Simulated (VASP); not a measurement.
The system is AsP.

```
CELL_PARAMETERS angstrom
1.84263 1.06384 3.32627
-1.84263 1.06384 3.32627
0.00000 -2.12769 3.32627
ATOMIC_POSITIONS crystal
As 0.77252 0.77252 0.77252
P 0.22748 0.22748 0.22748
```

The cell comes from a database or a generator and needn't be the stable form of this composition.

```yaml
Program: VASP 6.6.1
Task: single point
Functional: PBE
Potentials_or_basis: VASP PAW PBE potentials, release 64 (As, P)
Cutoff: 520 eV
k_mesh: 9 × 9 × 9
Occupations: fermi-dirac, width 0.05 eV
Spin: no spin polarisation
```

On this cell: pressure -0.3 GPa; largest force 0.013 eV/Å; band gap on the k mesh none (metal or under the smearing width).

The same run follows on a disturbed copy (atoms moved at random, drawn with an rms of 0.05 Å):

```
As P
1.0
     1.84263    1.06384    3.32627
    -1.84263    1.06384    3.32627
     0.00000   -2.12769    3.32627
As P
1 1
Cartesian
  0.0003 0.0241 7.7378
  0.0077 -0.0259 2.2883
```

What does the disturbed cell give?

The energy (extrapolated to zero smearing) moves by +3.0 meV/atom; pressure 0.1 GPa; largest force 0.253 eV/Å; band gap on the k mesh none (metal or under the smearing width).

Forces in eV/Å, atoms in the order of the input:
```
As   0.027 -0.228 -0.105
P   -0.027  0.228  0.105
```

Stress tensor (GPa, compression positive):
```
-0.54 -0.01 -0.15
-0.01 -0.06  1.14
-0.15  1.14  0.81
```

Timing: of two timed runs behind this (PBE single point; inputs of 2 atoms), the shorter needed 27 s of wall time and the longer 96 s, on one MPI rank of Intel Xeon Platinum 8559C (Emerald Rapids). Launch command: `mpirun -np 1 vasp_std > vasp.out`. The hosts were shared with other jobs.
